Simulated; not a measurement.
**One atom moved over a plane in SrC$_{2}$**

All numbers below come from DFT LDA, scalar-relativistic, plane waves, PAW. Settings: plane waves to 420 eV, k-mesh 9×9×9 (Γ-centred), Gaussian smearing 0.05 eV. No spin polarisation. Energies are free energies at this smearing, counted from the undisturbed cell; pressure is positive in compression.

The undisturbed cell (as given, not relaxed at this level; it stands at -5.8 GPa, and it needn't be the usual structure):

```
Sr C
1.0
     2.51733    1.45338    2.30666
    -2.51733    1.45338    2.30666
     0.00000   -2.90676    2.30666
Sr C
1 2
Direct
  0.00000 0.00000 0.00000
  0.59156 0.59156 0.59156
  0.40844 0.40844 0.40844
```

Atom 2 (C) is moved by p along (0.000, 1.000, 0.000) and q along (0.000, 0.000, 1.000) (Å), all else fixed. Points are written (p, q).

Energy above the undisturbed cell in eV/cell (a dash: not computed):

| p \ q | -0.450 | 0.000 | 0.450 |
| --- | --- | --- | --- |
| -0.450 | 8.54 | 0.48 | 4.04 |
| 0.000 | 19.73 | 0.00 | 3.50 |
| 0.450 | 8.30 | 0.44 | – |

Pressure in GPa:

```csv
p \ q,-0.450,0.000,0.450
-0.450,62.3,-9.9,-14.9
0.000,110.3,-5.8,-15.5
0.450,62.2,-9.3,–
```

Gap on the k-mesh in eV:

| p \ q | -0.450 | 0.000 | 0.450 |
| --- | --- | --- | --- |
| -0.450 | 1.46 | 1.24 | 0.00 |
| 0.000 | 1.61 | 1.65 | 0.36 |
| 0.450 | 1.45 | 0.76 | – |

Where the gap reads zero the k-mesh, chosen for the insulator, is on the coarse side.

Cost: 8 of the runs behind this (LDA single point; inputs of 3 atoms) took 3.9 to 18 s of wall time each (median 16 s), on one thread (processor not recorded). Launch command: `dft run input.yaml --threads 1 --pin off --max-ram 1228MiB --backend cpu --events-out ev --progress --plain --runs-dir out`. The program was a development build.
